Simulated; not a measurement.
MgRh, 2 atoms in the cell. The typed cell holds 2 atoms: a = 3.099 Å, b = 3.099 Å, c = 3.099 Å, α = 90.00°, β = 90.00°, γ = 90.00°.  The cell isn't the ideal one: atoms moved at random, drawn with an rms of 0.05 Å.

```yaml
Program: an electronic-structure code
Task: single point
Functional: PBE
Potentials_or_basis: built-in PAW
Cutoff: "420 eV (not typed: the program's choice for these potentials)"
k_mesh: 9 × 9 × 9
Occupations: fermi-dirac, width 0.05 eV
Spin: no spin polarisation
```

Potentials or basis: built-in PAW.

Launch:

```console
$ dft run input.yaml --threads 2 --pin off --max-ram 5120MiB --backend cpu --events-out ev --progress --plain --runs-dir out
```

Hardware: 2 threads of Arm Neoverse V1 (shared host).

Task: Estimate the wall time of this run.

Result: It took 7.9 s on 2 threads of Arm Neoverse V1, with other jobs on the host, peak memory 0.47 GiB. Counts: scf iterations 6, plane waves 587, k points 365, bands 18.
